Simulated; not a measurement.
# GaAs (P6_3mc): notebook

The runs below take GaAs through relaxation of cell and atoms, with revPBE+D4, r2SCAN+rVV10, BPBE.

Everything below comes from runs of the program. Logs are shortened: lines on timing, memory, paths and dates and some standing lists are left out, and cuts for length are marked.

### Step 1. Starting point

The structure is hexagonal, space group P6_3mc (No. 186). Conventional cell: a = 3.994 Å, b = 3.994 Å, c = 6.586 Å, α = 90.00°, β = 90.00°, γ = 120.00°. Around As (site symmetry 3m) lie 4 Ga at 2.45 to 2.46 Å. Ga (site symmetry 3m) is surrounded by 4 As at 2.45 to 2.46 Å.

Measurements of this composition are mostly on another form, of space group No. 216.

### Step 2. Relaxation of cell and atoms, revPBE+D4

input.yaml reads:

```yaml
crystal:
  lattice:
    - [3.9935904432, 0.0, 0.0]
    - [-1.9967952216, 3.4585507761, 0.0]
    - [0.0, 0.0, 6.58610919]
  atoms:
    - { symbol: As, position: [0.6666666667, 0.3333333333, 0.8740159] }
    - { symbol: As, position: [0.3333333333, 0.6666666667, 0.3740159] }
    - { symbol: Ga, position: [0.6666666667, 0.3333333333, 0.4999841] }
    - { symbol: Ga, position: [0.3333333333, 0.6666666667, 0.9999841] }
hamiltonian:
  xc: revpbe
  pseudopotentials: { kind: paw }
  dispersion: d4
kpoints:
  mp_grid: { grid: [8, 8, 4] }
scf:
  occupations: { method: fermi_dirac, width: 0.05 }
output:
  forces: true
  stress: true
  write_density: true
  write_potential: true
  elf: true
  volumetric_format: npy
relax:
  f_tol: 0.01
  max_steps: 40
  cell: { stress_tol: 0.05 }
```

Potentials or basis: built-in PAW.

Launch:

```console
$ dft run input.yaml --threads 2 --pin off --max-ram 5120MiB --backend cpu --events-out ev --progress --plain --runs-dir out
```

Log:

```text
Warning: RAYON_NUM_THREADS=2 ignored (pool sized by the plan → 2); use --threads N
Engine: dft, aarch64-unknown-linux-gnu
Pseudopotentials: kind: paw
Pseudopotential: As, paw, valence charge 15, recommended cutoff 420 eV (normal), As.paw
Pseudopotential: Ga, paw, valence charge 13, recommended cutoff 420 eV (normal), Ga.paw
Functional definition: revPBE
  parameter kappa = 1.245
  parameter beta = 0.06672455060314922
  exchange = pbe_x(kappa = kappa, mu = beta*pi^2/3)
  correlation = pbe_c(beta = beta)
Crystal: 4 atoms, lattice volume = 90.968 Å³
Basis set: ecut = 420 eV, 1763 PW (Γ), exchange–correlation on 54×54×90 points (8 copies of the dense FFT grid, shifted against one another)
Bands: 34, of which v1, the nominal top of the filled ones, is band 28 counted from 1 (27 counted from 0)
Symmetry: 12 space group operations
Space group: P63mc (ITA 186), of the structure as read, at distance tolerance 4.5e-5 Å
k-points: 30 of 256 (time reversal used)
Non-local potential: As, projectors of the file, l = 0: 2, l = 1: 2, l = 2: 3, l = 3: 1
Non-local potential: Ga, projectors of the file, l = 0: 2, l = 1: 2, l = 2: 3, l = 3: 1
PAW form: soft (Blöchl's): semilocal exchange-correlation on the pseudo side does not see the compensation charge
PAW frozen core: As, regenerated for the run's functional, and the local potential with it (the file was generated under x = pbe(κ = 0.804, μ = 0.2195149727645171), c = pbe(β = 0.06672455060314922))
PAW frozen core: Ga, regenerated for the run's functional, and the local potential with it (the file was generated under x = pbe(κ = 0.804, μ = 0.2195149727645171), c = pbe(β = 0.06672455060314922))
PAW one-centre angular grid: As, 590 points (default); XC on 64 Gauss nodes
PAW one-centre angular grid: Ga, 590 points (default); XC on 64 Gauss nodes
Initial density: superposition of atomic densities (neutral atoms: chi_scale 0, normalization atom), corrected by the library's trained network
Initial wavefunctions: pseudopotential atomic-orbital guess
Functional: x = revpbe(κ = 1.245, μ = 0.2195149727645171), c = pbe(β = 0.06672455060314922)
SCF iter   1: F=—  HF=-17298.681649 eV  |F-HF|=—  |Δ(HF+E_count)|=         —  Δρ=2.47e-3  dr2=3.30e-3  ethr=1.77e-3  ⟨swp⟩=6.0  Hψ=3931  notcnv=0
preconditioner: auto → Resta (q_TF=auto, 2.516 Å⁻¹)  ε∞=3.5  [insulator: Δε(μ)=0.551 eV  Ē_g=14.674 eV  σ=0.050 eV  W_gap=0.99  n_scr=22 (ndim 8)  ℏωp=23.4 eV  f_vac=0.083  D(μ)=0.00/eV (n_scr^D=0)  ε∞_Penn≈3.5]
SCF iter   2: F=—  HF=-17298.679368 eV  |F-HF|=—  |Δ(HF+E_count)|=   2.28e-3  Δρ=8.69e-4  dr2=7.72e-4  ethr=5.90e-6  ⟨swp⟩=2.0  Hψ=2048  notcnv=0  defer=1
SCF iter   3: F=—  HF=-17298.679118 eV  |F-HF|=—  |Δ(HF+E_count)|=   2.50e-4  Δρ=5.47e-4  dr2=2.90e-4  ethr=1.38e-6  ⟨swp⟩=2.0  Hψ=1370  notcnv=0  defer=1
SCF iter   4: F=—  HF=-17298.679206 eV  |F-HF|=—  |Δ(HF+E_count)|=   8.74e-5  Δρ=1.43e-4  dr2=1.48e-5  ethr=5.19e-7  ⟨swp⟩=2.0  Hψ=1227  notcnv=0  defer=1
SCF iter   5: F=—  HF=-17298.679208 eV  |F-HF|=—  |Δ(HF+E_count)|=   2.69e-6  Δρ=4.63e-5  dr2=2.26e-6  ethr=2.63e-8  ⟨swp⟩=2.0  Hψ=1827  notcnv=0  defer=1
[... 41 lines left out ...]
SCF converged after 7 iterations
Free energy (F): -17298.683952 eV
Harris-Foulkes:  -17298.683952 eV  (|F-HF|=3.64e-12)
Internal energy: -17298.683941 eV  (E = F + TS)
E sigma→0 (E₀):  -17298.683946 eV
Entropy (-TS):   -0.000012 eV (-0.003 meV/atom)
Fermi energy:    8.838126 eV
--- Per-component energies (eV) ---
  E_band       = -612.713817
  E_kinetic    = 439.140559
  E_local      = -7817.779470  (includes V_loc(G=0)·N_el)
  E_nonlocal   = -493.807941
  E_hartree    = 3944.701612
  E_xc         = -297.302518
  E_vxc        = -274.865004  (∫ρ·V_xc dr)
  E_paw        = -7664.216897  (= ΣΔE_a)
  E_vpaw       = -354.805121  (= ΣTr[D̂ρ^β])
  E_aug_tail   = -0.000211  (compensation charges beyond the density's cutoff)
  E_ewald      = -5406.118331
  E_disp       = -2.785376  (pairwise vdW)
  E_core_change = -0.515367  (= ΣΔE_core)
  E_smearing   = -0.000012  (= −TS)
  E_closure    = 0.000000  (closes the sum)
  Σ components = -17298.683952   (vs F -17298.683952, Δ=0.00e0)
--- Forces (eV/Å), atoms counted from 1 ---
  atom   1  As    -0.00000000    -0.00000000    -0.00129063
  atom   2  As     0.00000000     0.00000000    -0.00129063
  atom   3  Ga    -0.00000000    -0.00000000     0.00129055
  atom   4  Ga     0.00000000     0.00000000     0.00129055
  max |Σ_I F_I| component: 1.60e-7 eV/Å
--- Stress (GPa, compression-positive) ---
       -0.005807       0.000000      -0.000000
       -0.000000      -0.005807       0.000000
       -0.000000       0.000000       0.040617
  P = ⅓ Tr σ = 0.0097 GPa (0.097 kbar)
--- Band table (eV; the first three rows and the last of 30) ---
  k-point 0: bands = ["-26.7363", "-26.7361", "-26.7327", "-26.7327", "-26.7322", "-26.7322", "-26.7234", "-26.7234", "-26.7228", "-26.7228", "-6.4912", "-6.4083", "-6.4046", "-6.4046", "-6.3912", "-6.3912", "-6.3335", "-6.3335", "-6.3208", "-6.3208", "-4.3918", "-2.6182", "1.7080", "7.2170", "7.2170", "8.2808", "8.4872", "8.4872", "9.1537", "9.3067", "11.9944", "11.9944", "12.3700", "13.9173"]
  k-point 1: bands = ["-26.7363", "-26.7361", "-26.7326", "-26.7326", "-26.7323", "-26.7323", "-26.7233", "-26.7233", "-26.7229", "-26.7229", "-6.4801", "-6.4218", "-6.4030", "-6.4030", "-6.3935", "-6.3935", "-6.3313", "-6.3313", "-6.3223", "-6.3223", "-4.2091", "-3.0106", "2.4606", "6.3697", "7.3648", "7.3648", "8.2468", "8.2468", "9.5023", "10.3862", "12.2310", "12.2310", "12.5255", "13.5311"]
  k-point 2: bands = ["-26.7362", "-26.7362", "-26.7324", "-26.7324", "-26.7324", "-26.7324", "-26.7231", "-26.7231", "-26.7231", "-26.7231", "-6.4522", "-6.4522", "-6.3986", "-6.3986", "-6.3986", "-6.3986", "-6.3265", "-6.3265", "-6.3265", "-6.3265", "-3.6978", "-3.6978", "4.2017", "4.2017", "7.7630", "7.7630", "7.7630", "7.7630", "10.0402", "10.0402", "12.8174", "12.8174", "12.8174", "12.8174"]
  k-point 29: bands = ["-26.7355", "-26.7355", "-26.7324", "-26.7324", "-26.7321", "-26.7321", "-26.7229", "-26.7229", "-26.7225", "-26.7225", "-6.5053", "-6.5053", "-6.3759", "-6.3759", "-6.3744", "-6.3744", "-6.3328", "-6.3328", "-6.3266", "-6.3266", "-2.0515", "-2.0515", "1.7344", "1.7344", "4.7529", "4.7529", "6.6524", "6.6524", "10.5783", "10.5783", "13.3374", "13.3374", "14.0476", "14.0476"]
--- Relaxed structure (3 steps of the walk, 3 accepted, 1 SCFs on fresh bases) ---
  F+E_penalty+E_count = -17298.68395222 eV   max|allowed force component| = 1.291e-3 eV/Å   (the final SCF, on the basis selected at the relaxed cell)
  cell:  # Å, volume = 89.5701 Å³
    - [3.9720823540388768, 0.0, -4.5604798371497686e-34]
    - [-1.9860411770194384, 3.4399242245215613, 4.254985614784094e-34]
    - [-5.640754590427513e-34, 3.7605030602850086e-34, 6.555350317126777]
  atoms:
    - { symbol: As, position: [0.6666666666666665, 0.3333333333333332, 0.8737170776345764] }
    - { symbol: As, position: [0.3333333333333332, 0.6666666666666664, 0.3737170776345764] }
    - { symbol: Ga, position: [0.6666666666666665, 0.3333333333333332, 0.5002829223654236] }
    - { symbol: Ga, position: [0.3333333333333332, 0.6666666666666664, 1.0002829223654235] }
```

Wall time 16 s (2 threads of Arm Neoverse V1, shared host); peak memory 0.39 GiB.

Results:

- Free energy: -17298.6840 eV
- Relaxed volume: 22.39 Å³/atom
- Relaxed cell: a = 3.972 Å, b = 3.972 Å, c = 6.555 Å, α = 90.00°, β = 90.00°, γ = 120.00°
- Space group after relaxing (to 0.05 Å): P6_3mc (No. 186)
- Energy gained by relaxing: 1.2 meV/atom
- Ionic steps: 4
- Pressure after relaxing: 0.0 GPa
- Band gap on the k mesh: 0.67 eV, direct

The path:
| step | energy change (eV) | largest force (eV/Å) | volume (Å³) |
| --- | --- | --- | --- |
| 1 | 0.0000 | 0.0266 | 90.97 |
| 2 | -0.0049 | 0.0007 | 89.77 |
| 3 | -0.0051 | 0.0013 | 89.57 |
| 4 | -0.0047 | 0.0013 | 89.57 |

Final structure:
```
As Ga
1.0
     3.97208    0.00000    0.00000
    -1.98604    3.43992    0.00000
     0.00000    0.00000    6.55535
As Ga
2 2
Direct
  0.66667 0.33333 0.87372
  0.33333 0.66667 0.37372
  0.66667 0.33333 0.50028
  0.33333 0.66667 0.00028
```

Caveat: the plane-wave basis is chosen anew once the cell has moved, so the energies of steps on either side of that aren't comparable; the PAW data sets come from PBE, with cores solved anew for the run's functional, which leaves a small shift of forces and pressure. A k mesh can miss the band edges.

### Step 3. Relaxation of cell and atoms, r2SCAN+rVV10

input.yaml, as its differences from that of step 2:

```diff
@@ -11,5 +11,5 @@
 hamiltonian:
-  xc: revpbe
+  xc: r2scan
   pseudopotentials: { kind: paw }
-  dispersion: d4
+  dispersion: rvv10
 kpoints:
@@ -21,6 +21,2 @@
   stress: true
-  write_density: true
-  write_potential: true
-  elf: true
-  volumetric_format: npy
 relax:
```

Potentials or basis: built-in PAW.

Launch:

```console
$ dft run input.yaml --threads 2 --pin off --max-ram 5120MiB --backend cpu --events-out ev --progress --plain --runs-dir out
```

It took 50 s on 2 threads of Arm Neoverse V1, shared host; peak memory 0.68 GiB.

It converged, with:

```yaml
Free_energy: -17306.5831 eV
Relaxed_volume: 22.50 Å³/atom
Relaxed_cell: a = 3.979 Å, b = 3.979 Å, c = 6.563 Å, α = 90.00°, β = 90.00°, γ = 120.00°
Space_group_after_relaxing_to_0.05_Å: P6_3mc (No. 186)
Energy_gained_by_relaxing: 0.6 meV/atom
Ionic_steps: 4
Pressure_after_relaxing: 0.0 GPa
Band_gap_on_the_k_mesh: 1.04 eV
```

Step by step:
```csv
step,energy change (eV),largest force (eV/Å),volume (Å³)
1,0.0000,0.0130,90.97
2,-0.0026,0.0003,90.08
3,-0.0027,0.0017,89.99
4,-0.0025,0.0017,89.99
```

Final structure:
```xyz
4
Lattice="3.9791 0.0000 0.0000 -1.9895 3.4460 0.0000 0.0000 0.0000 6.5627" Properties=species:S:1:pos:R:3 pbc="T T T"
As    1.9895    1.1487    5.7351
As    0.0000    2.2973    2.4537
Ga    1.9895    1.1487    3.2821
Ga    0.0000    2.2973    6.5635
```

Caveat: the plane-wave basis is chosen anew once the cell has moved, so the energies of steps on either side of that aren't comparable; the PAW data sets come from PBE, with cores solved anew for the run's functional, which leaves a small shift of forces and pressure. A k mesh can miss the band edges.

### Step 4. Relaxation of cell and atoms, BPBE

input.yaml, as its differences from that of step 3:

```diff
@@ -11,5 +11,4 @@
 hamiltonian:
-  xc: r2scan
+  xc: { exchange: b88, correlation: pbe }
   pseudopotentials: { kind: paw }
-  dispersion: rvv10
 kpoints:
```

Launch:

```console
$ dft run input.yaml --threads 2 --pin off --max-ram 5120MiB --backend cpu --events-out ev --progress --plain --runs-dir out
```

Wall time 14 s (2 threads of Arm Neoverse V1, shared host); peak memory 0.38 GiB.

Results (log left out):

```yaml
Free_energy: -17320.3322 eV
Relaxed_volume: 23.63 Å³/atom
Relaxed_cell: a = 4.046 Å, b = 4.046 Å, c = 6.667 Å, α = 90.00°, β = 90.00°, γ = 120.00°
Space_group_after_relaxing_to_0.05_Å: P6_3mc (No. 186)
Energy_gained_by_relaxing: 6.9 meV/atom
Ionic_steps: 4
Pressure_after_relaxing: 0.0 GPa
```

Step by step:
```csv
step,energy change (eV),largest force (eV/Å),volume (Å³)
1,0.0000,0.0135,90.97
2,-0.0264,0.0059,93.92
3,-0.0271,0.0006,94.51
4,-0.0278,0.0006,94.51
```

Final structure:
```
As Ga
1.0
     4.04592    0.00000    0.00000
    -2.02296    3.50387    0.00000
     0.00000    0.00000    6.66695
As Ga
2 2
Cartesian
  2.0230 1.1680 5.8273
  0.0000 2.3359 2.4938
  2.0230 1.1680 3.3331
  0.0000 2.3359 6.6666
```

Caveat: the plane-wave basis is chosen anew once the cell has moved, so the energies of steps on either side of that aren't comparable; the PAW data sets come from PBE, with cores solved anew for the run's functional, which leaves a small shift of forces and pressure.

### Step 5. The runs side by side

```csv
level,cutoff (eV),gap on the mesh (eV),pressure (GPa),relaxed volume (Å³/atom)
revPBE+D4,420,0.67,0.0,22.39
r2SCAN+rVV10,500,1.04,0.0,22.50
BPBE,420,-,0.0,23.63
```

Alike in all rows: task relaxation of cell and atoms; potentials or basis built-in PAW; no spin polarisation; cell relaxed; k mesh 8 × 8 × 4; smearing fermi-dirac 0.05 eV.

Caveats: the plane-wave basis is chosen anew once the cell has moved, so the energies of steps on either side of that aren't comparable; the PAW data sets come from PBE, with cores solved anew for the run's functional, which leaves a small shift of forces and pressure.

Absolute energies hang on the potentials; compare differences alone.
